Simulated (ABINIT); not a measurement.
Runs of ABINIT 10.8.3 (patched build) on ZrO2. It takes space group P4_2/nmc (No. 137, tetragonal). Conventional cell: a = 3.596 Å, b = 3.596 Å, c = 5.177 Å, α = 90.00°, β = 90.00°, γ = 90.00°. Zr (site symmetry -4m2) has 8 O at 2.08 to 2.37 Å as nearest neighbours. Around O (site symmetry 2mm) lie 4 Zr at 2.08 to 2.37 Å. 

```tsv
task	level	potentials or basis	k mesh	mesh quality	gap on the mesh (eV)	pressure (GPa)	largest force (eV/Å)
single point	LDA	JTH PAW LDA v2.0	3 × 3 × 2	coarse	3.90	-8.0	0.09
band structure	HCTH407	JTH PAW PBE v2.0	7 × 7 × 5	not flagged	4.07	3.7	(a)
single point	LDA	JTH PAW LDA v2.0	4 × 4 × 3	coarse	(b)	-8.2	0.09
single point	LDA	JTH PAW LDA v2.0	9 × 9 × 6	not flagged	3.90	-8.2	0.09
single point	PBEsol	JTH PAW PBE v2.0	6 × 6 × 4	not flagged	3.95	-2.5	0.06
```

Alike in all rows: no spin polarisation; cell as given; cutoff (eV) 626; smearing fermi-dirac 0.05 eV.

Task: Fill in the values left out.

Result: (a) 0.26; (b) 3.91.

Caveats: some runs use coarse meshes; an odd mesh through Γ misses points on the zone boundary, where band edges often lie (some runs); the PAW data sets were made with another functional, which shifts forces and pressure a little (some runs).

A k mesh can miss the band edges, and the runs leave out spin-orbit coupling on Zr.

Runs at the PBE level aren't shown here.

Wall times with 6 atoms in the input: LDA single point (3 runs), 12 s to 1.9 min each; PBEsol single point, 68 s; HCTH407 band structure, 2.8 min. They ran on one thread of Arm Neoverse V2. Launch command: `abinit run.abi > log 2>&1`. The times give a sense of scale, and aren't a controlled comparison. The hosts were shared with other jobs.
